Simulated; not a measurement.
The system is GaAs.

```xyz
2
Lattice="-2.4781 2.6317 1.4848 2.4781 -2.6317 1.4848 2.4781 2.6317 -1.4848" Properties=species:S:1:pos:R:3 pbc="T T T"
As    0.0000    0.0000    2.8284
Ga    0.0000    2.6317    0.3031
```

Measurements of this composition are mostly on another form, of space group No. 216.

Base run:

| Quantity | Value |
| --- | --- |
| Program | unnamed code |
| Functional | r2SCAN |
| Potentials or basis | built-in PAW |
| Cutoff | 500 eV (not typed: the program's choice for these potentials) |
| k mesh | 10 × 10 × 10 |
| Occupations | fermi-dirac, width 0.05 eV |
| Spin | no spin polarisation |

Its results: band gap on the k mesh none (metal or under the smearing width); pressure -2.6 GPa; largest force 0.052 eV/Å.

Question: After a change of settings the same cell gave: band gap on the k mesh none (metal or under the smearing width); pressure 1.7 GPa; largest force 0.012 eV/Å. Which change was it?
A. k mesh from 10 × 10 × 10 to 7 × 7 × 7; spin from no spin polarisation to spin-orbit coupling, no magnetisation; potential files from those of the base run to others of the same set
B. functional from r2SCAN to PBE; cutoff from 500 eV (not typed: the program's choice for these potentials) to 420 eV (not typed: the program's choice for these potentials); occupations from fermi-dirac, width 0.05 eV to gaussian, width 0.021 eV
C. functional from r2SCAN to RPBE; cutoff from 500 eV (not typed: the program's choice for these potentials) to 420 eV (not typed: the program's choice for these potentials)

Answer: C.

Caveats: the PAW data sets come from PBE, with cores solved anew for the run's functional, which leaves a small shift of forces and pressure.

Time and hardware: 15 timed runs behind this (inputs of 2 atoms) took 2.9 to 26 s of wall time each (median 4 s), on 2 threads of Intel Xeon 6975P-C (Granite Rapids). Among them: PBE single point (11 runs), 2.9 to 4.2 s each; RPBE band structure, 6 s; r2SCAN band structure, 11 s; r2SCAN band structure with spin-orbit coupling, 26 s. This isn't a like-for-like benchmark. The hosts were shared, and the program was a development build.
